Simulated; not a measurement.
**Sensitivity of the gradients in NaScSi2O6 to the input**

This input was run with an electronic-structure code:

```yaml
crystal:
  lattice:
    - [4.999297, -4.577228, 0.0]
    - [4.999297, 4.577228, 0.0]
    - [-1.639951, 0.0, 5.167347]
  atoms:
    - { symbol: Na, position: [0.699744, 0.300256, 0.75] }
    - { symbol: Na, position: [0.300256, 0.699744, 0.25] }
    - { symbol: Sc, position: [0.10557, 0.89443, 0.75] }
    - { symbol: Sc, position: [0.89443, 0.10557, 0.25] }
    - { symbol: Si, position: [0.622908, 0.79626, 0.755248] }
    - { symbol: Si, position: [0.79626, 0.622908, 0.255248] }
    - { symbol: Si, position: [0.20374, 0.377092, 0.744752] }
    - { symbol: Si, position: [0.377092, 0.20374, 0.244752] }
    - { symbol: O, position: [0.646759, 0.654804, 0.975777] }
    - { symbol: O, position: [0.345196, 0.353241, 0.524223] }
    - { symbol: O, position: [0.353241, 0.345196, 0.024223] }
    - { symbol: O, position: [0.654804, 0.646759, 0.475777] }
    - { symbol: O, position: [0.392726, 0.886425, 0.696035] }
    - { symbol: O, position: [0.113575, 0.607274, 0.803965] }
    - { symbol: O, position: [0.607274, 0.113575, 0.303965] }
    - { symbol: O, position: [0.886425, 0.392726, 0.196035] }
    - { symbol: O, position: [0.960589, 0.802996, 0.354489] }
    - { symbol: O, position: [0.197004, 0.039411, 0.145511] }
    - { symbol: O, position: [0.039411, 0.197004, 0.645511] }
    - { symbol: O, position: [0.802996, 0.960589, 0.854489] }
kpoints:
  mp_grid: { grid: [2, 2, 2] }
scf:
  occupations: { method: fermi_dirac, width: 0.02 }
  convergence: { dr2_threshold: 1.0e-06 }
hamiltonian:
  xc: pbe
  pseudopotentials: { kind: paw }
output:
  forces: true
  stress: true
  populations: true
  efg:
    quadrupole_moments_barn: { Na: 0.104, Sc: -0.22, O: -0.02558 }
    contact_densities: true
```

It converged. Of its output the block on the nuclei alone is shown, without the SCF iterations, energies, forces and stress (one atom of each set):

```
--- PAW observables at the nuclei: V_zz in 10²¹ V/m², potentials from the cell's mean, atoms counted from 1 ---
  atom   1  Na V_zz =    +1.240088   η = 0.4074   by run symmetry: allowed   C_q = +3.1185 MHz
            electrostatic potential = -979.513015 V   contact ρ = 5904.155299 e/Å³
  atom   3  Sc V_zz =    +1.181567   η = 0.3977   by run symmetry: allowed   C_q = -6.2854 MHz
            electrostatic potential = -2366.686832 V   contact ρ = 48558.810765 e/Å³
  atom   5  Si V_zz =    -3.184616   η = 0.1423   by run symmetry: allowed
            electrostatic potential = -1356.949575 V   contact ρ = 12802.286539 e/Å³
  atom   9  O  V_zz =    +9.266819   η = 0.1428   by run symmetry: allowed   C_q = -5.7317 MHz
            electrostatic potential = -620.969118 V   contact ρ = 2154.086425 e/Å³
  atom  13  O  V_zz =    +5.586763   η = 0.1243   by run symmetry: allowed   C_q = -3.4555 MHz
            electrostatic potential = -621.984849 V   contact ρ = 2155.643117 e/Å³
  atom  17  O  V_zz =    +5.383302   η = 0.2990   by run symmetry: allowed   C_q = -3.3297 MHz
            electrostatic potential = -621.467666 V   contact ρ = 2155.404197 e/Å³
```

Q: Can these gradients be trusted, and how do they compare with a run on standard settings?

A: They agree with the standard run. Against the standard input the change is `kpoints.mp_grid.grid`: [3, 3, 4] → [2, 2, 2]; `scf.convergence.dr2_threshold`: not typed → 1e-06. A site carries the number of its first atom; V_zz in 10²¹ V/m².

```json
{"site": "Na", "atom": "1", "V_zz standard": "1.24", "η standard": "0.41", "V_zz here": "1.24", "η here": "0.41"}
{"site": "Sc", "atom": "3", "V_zz standard": "1.19", "η standard": "0.41", "V_zz here": "1.18", "η here": "0.40"}
{"site": "Si", "atom": "5", "V_zz standard": "-3.17", "η standard": "0.13", "V_zz here": "-3.18", "η here": "0.14"}
{"site": "O9", "atom": "9", "V_zz standard": "9.30", "η standard": "0.13", "V_zz here": "9.27", "η here": "0.14"}
{"site": "O13", "atom": "13", "V_zz standard": "5.60", "η standard": "0.12", "V_zz here": "5.59", "η here": "0.12"}
{"site": "O17", "atom": "17", "V_zz standard": "5.38", "η standard": "0.30", "V_zz here": "5.38", "η here": "0.30"}
```

The largest change of V_zz is on O9, from 9.30 to 9.27. In per cent, |V_zz| changes by 0 on Na, -1 on Sc, 0 on Si, 0 on O (all sites that start above 0.5). SCF iterations: 7 and 6. New warnings: force scf threshold loose, stress scf threshold loose. In the changed run the k-mesh is coarser than the standard one, yet the gradients stay close to the reference.

Time and hardware: of two timed runs behind this (inputs of 20 atoms), the shorter took 12 s of wall time and the longer 34 s, on one thread of Arm Neoverse V1. Launch command: `dft run input.yaml --threads 1 --pin off --max-ram 2560MiB --backend cpu --events-out ev --progress --plain --runs-dir out`. The hosts were shared, and the program was a development build.
